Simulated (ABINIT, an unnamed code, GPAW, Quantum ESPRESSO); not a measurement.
## Ga3Se: programs and potentials compared

```
CELL_PARAMETERS angstrom
4.43246 0.00000 0.00000
0.00000 4.43246 0.00000
0.00000 0.00000 4.43246
ATOMIC_POSITIONS crystal
Se 0.00095 0.00236 0.00273
Ga 0.51229 0.49150 0.99960
Ga 0.50638 0.00118 0.49701
Ga 0.00502 0.49849 0.49096
```

The cell comes from a database or a generator and needn't be the stable form of this composition.

Atoms were shifted at random by some hundredths of an Å from the given cell, which wasn't relaxed again for these runs.

Alike in all runs: task single point; functional PBEsol; k mesh 6 × 6 × 6; occupations fermi-dirac, width 0.05 eV; no spin polarisation; no spin-orbit coupling. Pressure is positive in compression and, in plane waves, holds the error of the finite cutoff.

| program and potentials | plane-wave cutoff (eV) | notes | band gap (eV) | pressure (GPa) | largest force (eV/Å) | energy over the undisturbed cell (meV/atom) |
| --- | --- | --- | --- | --- | --- | --- |
| unnamed code, all-electron LAPW, scalar-relativistic | - | - | no gap | -3.55 | 0.070 | - |
| GPAW, PAW data sets generated for this functional | 600 | 3.75 valence electrons an atom on average | no gap | -3.82 | 0.073 | 0.72 |
| ABINIT, PseudoDojo NC SR PBEsol v0.4.1 standard | 1170 | 13.75 valence electrons an atom on average | no gap | -3.56 | 0.071 | - |
| Quantum ESPRESSO, GBRV 1.5 PBEsol | 762 | 15.75 valence electrons an atom on average | no gap | -3.59 | 0.071 | 0.70 |

Force on atom 2 (Ga), eV/Å:

```json
{"program and potentials": "unnamed code, all-electron LAPW, scalar-relativistic", "x": "-0.032", "y": "0.038", "z": "-0.049"}
{"program and potentials": "GPAW, PAW data sets generated for this functional", "x": "-0.034", "y": "0.040", "z": "-0.051"}
{"program and potentials": "ABINIT, PseudoDojo NC SR PBEsol v0.4.1 standard", "x": "-0.033", "y": "0.039", "z": "-0.049"}
{"program and potentials": "Quantum ESPRESSO, GBRV 1.5 PBEsol", "x": "-0.033", "y": "0.039", "z": "-0.049"}
```

None finds a gap. The pressure spans -3.82 (GPAW, PAW data sets generated for this functional) to -3.55 GPa (unnamed code, all-electron LAPW, scalar-relativistic), with all-electron results at -3.55.

The functional is the same throughout but for its coding, so the spread measures potentials, basis and numerics; runs on potential files found faulty are left out.

Wall-clock, with 4 atoms in the input: PBEsol single point in the unnamed code, 67 s on 2 threads, on Arm Neoverse V2 or Intel Xeon Platinum 8375C (Ice Lake). Time covers all that its run computed. The hosts were shared with other jobs. The unnamed code was a development build. The version of Quantum ESPRESSO was 7.5.
